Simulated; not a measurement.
# K₂PaF₇: a ladder of calculations

Cell of run 1: a COD entry, atoms as given.

Space group C2/c (No. 15); a = 13.7600, b = 6.7420, c = 8.1450 Å, β = 125.17°.

| site | Wyckoff | site symmetry | x | y | z |
| --- | --- | --- | --- | --- | --- |
| K | 8f | 1 | 0.3268 | 0.0076 | 0.2604 |
| Pa | 4e | 2 | 0.5000 | 0.5231 | 0.2500 |
| F7 | 4e | 2 | 0.5000 | 0.8485 | 0.2500 |
| F9 | 8f | 1 | 0.5744 | 0.6339 | 0.5697 |
| F13 | 8f | 1 | 0.3898 | 0.2785 | 0.0716 |
| F17 | 8f | 1 | 0.8236 | 0.1180 | 0.1478 |

One atom of each set is listed; the run and its k-mesh use a cell of 20 atoms with edges of 7.66, 7.66, 8.14 Å.

Relaxed positions (PBE, cell held):

K (0.3254, 0.0074, 0.2551)
Pa (0.5000, 0.5244, 0.2500)
F7 (0.5000, 0.8522, 0.2500)
F9 (0.5763, 0.6363, 0.5670)
F13 (0.3867, 0.2761, 0.0670)
F17 (0.8220, 0.1161, 0.1465)

All runs are DFT with the program (plane waves and PAW, scalar-relativistic unless spin–orbit coupling is named, Γ-centred meshes, Fermi–Dirac smearing where given) in this cell.

Run 1: PBE, atoms as given; 420 eV, 4×4×3 k-points, smearing 0.02 eV.
Run 2: PBE, atoms relaxed; 420 eV, 4×4×3 k-points, smearing 0.02 eV.
Run 3: r2SCAN, at the relaxed atoms; 500 eV, 4×4×3 k-points, smearing 0.02 eV.

| run | Pa V_zz (η) | F7 V_zz (η) | F17 V_zz (η) |
| --- | --- | --- | --- |
| 1 | 50.6 (0.06) | 3.86 (0.41) | 3.57 (0.80) |
| 2 | 49.6 (0.33) | 4.18 (0.35) | 3.85 (0.68) |
| 3 | ? | ? | ? |

V_zz in 10²¹ V/m²; 3 of the 6 sets of like atoms are followed.

Problem. Estimate the row of run 3.

Solution. Pa: 50.5 (0.34); F7: 4.41 (0.31); F17: 4.07 (0.69). It lies nearest to run 2, from whose tensors on these sites it differs by 0.84 at most (largest principal value of the difference, on Pa). Taken one at a time, the positions of the atoms (as given or relaxed) move the tensors on these sites by up to 11.24 (largest principal value of the change, on Pa), the functional (r2SCAN with its higher cutoff) by 0.84 (Pa).

Leaving out spin–orbit coupling shifts gradients on Pa by tens of per cent. In run 1 the atoms aren't at the calculated equilibrium (largest force 0.66 eV/Å).

Run times: 3 timed runs behind this (inputs of 20 atoms) took 25 to 96 s of wall time each, on one thread of Intel Xeon 6975P-C (Granite Rapids). Launch command: `dft run input.yaml --threads 1 --pin off --max-ram 3072MiB --backend cpu --events-out ev --progress --plain --runs-dir out`. The hosts were shared, and the program was a development build.
